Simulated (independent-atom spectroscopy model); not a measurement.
**X-ray fluorescence of NaCoO₂**

Material: NaCoO₂, density 5.113 g/cm³ (from a DFT-relaxed cell). Simulated primary fluorescence of a thick homogeneous sample (Sherman equation, xraylib cascade cross sections); no secondary enhancement or detector response. Only a fixed set of main lines is modelled (Kα, Kβ; from Sc Lℓ, Lη, Lα, Lβ1-4,6,15, Lγ1-3; from Gd Mα and Mβ, which are rough), and Siegbahn partners within 80 eV are merged at their weighted mean. Lines under 1 keV or 0.3 % are left out.

Input settings:

```yaml
task: "xrf"
elements: ["Na", "Co", "O"]
counts: [1, 1, 2]
density: 5.113   # g/cm^3
photon_energy: 17.479   # keV
incidence_angle: 60   # deg
take_off_angle: 40   # deg
```

Conditions: 17.479 keV photons, incidence 60°, take-off 40° from the surface.

```
energy (keV)  assignment  relative intensity  depth (μm)
       6.925    Co Kα1,2               100.0          20
       7.649    Co Kβ1,3                16.5          24
```

The depth is the 1/e sampling depth of each line in this geometry.

No peak is listed for Na, O: its lines are not excited, lie outside the range or fall under the cut.
